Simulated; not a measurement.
Runs of the program on TiPd. Symmetry: P4/mmm, No. 123, tetragonal system. Conventional cell: a = 2.815 Å, b = 2.815 Å, c = 3.866 Å, α = 90.00°, β = 90.00°, γ = 90.00°. Pd (site symmetry 4/mmm) is surrounded by 8 Ti at 2.77 Å and 4 Pd at 2.81 Å. Around Ti (site symmetry 4/mmm) lie 8 Pd at 2.77 Å and 4 Ti at 2.81 Å. The cell comes from a database or a generator and needn't be the stable form of this composition.

| task | level | potentials or basis | spin | k mesh | cutoff (eV) | basis error allowed | pressure (GPa) | V0 of scaled cells (Å³/atom) | B0 (GPa) |
| --- | --- | --- | --- | --- | --- | --- | --- | --- | --- |
| band structure | PBEsol | all-electron LAPW, relativistic spinors | SOC, no magnetisation | 7 × 7 × 5 | 255 | 0.001 eV/atom | -3.6 | - | - |
| equation of state | PBEsol | all-electron LAPW, scalar-relativistic | off | 9 × 9 × 7 | - | 0.0005 eV/atom | - | 14.95 | 176 |
| band structure | PBEsol | all-electron PAW datasets made for the crystal | off | 9 × 9 × 7 | 260 | - | -4.0 | - | - |
| equation of state | LDA | all-electron LAPW, scalar-relativistic | off | 9 × 9 × 7 | - | 0.001 eV/atom | - | (a) | (b) |
| band structure | PBEsol | all-electron LAPW, inner shells corrected to Dirac's equation | off | 9 × 9 × 7 | 253 | 0.001 eV/atom | -4.0 | - | - |

Alike in all rows: cell as given; smearing fermi-dirac 0.05 eV.

**Question.** Fill in the values left out.

**Answer.** (a) 14.51; (b) 191.

Caveats: the cell was scaled at fixed shape and fractional positions, which overstates the stiffness of a crystal with free parameters, most of all of layers and chains (some runs); the k mesh is thin for a metal, which can move the energy by tens of meV per atom (some runs).

Not every run made on this cell is shown here.

Wall time of the runs with 2 atoms in the input: PBEsol band structure (2 runs), 11 to 15 s each; PBEsol band structure with spin-orbit coupling, 1.9 min; PBEsol equation of state, 2.4 min; LDA equation of state, 2.7 min. They ran on one thread of various AMD EPYC, Arm Neoverse and Intel Xeon processors. The times give a sense of scale, and aren't a controlled comparison. The hosts were shared with other jobs. The program was a development build.
